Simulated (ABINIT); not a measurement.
## TaRu in ABINIT: the effect of functional

TaRu:

```
CELL_PARAMETERS angstrom
1.65412 -2.34161 0.00000
1.65412 2.34161 0.00000
0.00000 0.00000 4.16242
ATOMIC_POSITIONS crystal
Ta 0.50000 0.50000 0.50000
Ru 0.00000 0.00000 0.00000
```

The cell comes from a database or a generator and needn't be the stable form of this composition.

Alike in all runs:

```yaml
Program: ABINIT 10.8.3 (patched build)
Task: single point
Potentials_or_basis: JTH PAW PBE v2.0
Cutoff: 626 eV
k_mesh: 10 × 10 × 7
Occupations: fermi-dirac, width 0.05 eV
Spin: no spin polarisation
```

One run gave: pressure 8.5 GPa. Which functional did it use?
A. BLYP
B. LDA
C. SCAN
D. PBEsol
E. PW91

A.

| functional | pressure (GPa) |
| --- | --- |
| LDA | -13.7 |
| PBEsol | -8.7 |
| RPBE | 2.7 |
| BLYP | 8.5 |
| AM05 | -9.9 |
| r2SCAN | -4.5 |
| SCAN | -9.7 |
| revPBE | 1.7 |
| PW91 | -0.8 |
| WC | -7.3 |

Caveats: the PAW data sets were made with another functional, which shifts forces and pressure a little.

Runs at the PBE level aren't shown here.

Cost: 10 timed runs behind this (inputs of 2 atoms) took 1.7 to 6.7 min of wall time each (median 1.8 min), on one thread of Arm Neoverse V1. Of these: LDA single point, 1.7 min; SCAN single point, 6.7 min. The times give a sense of scale, and aren't a controlled comparison. The hosts were shared with other jobs.
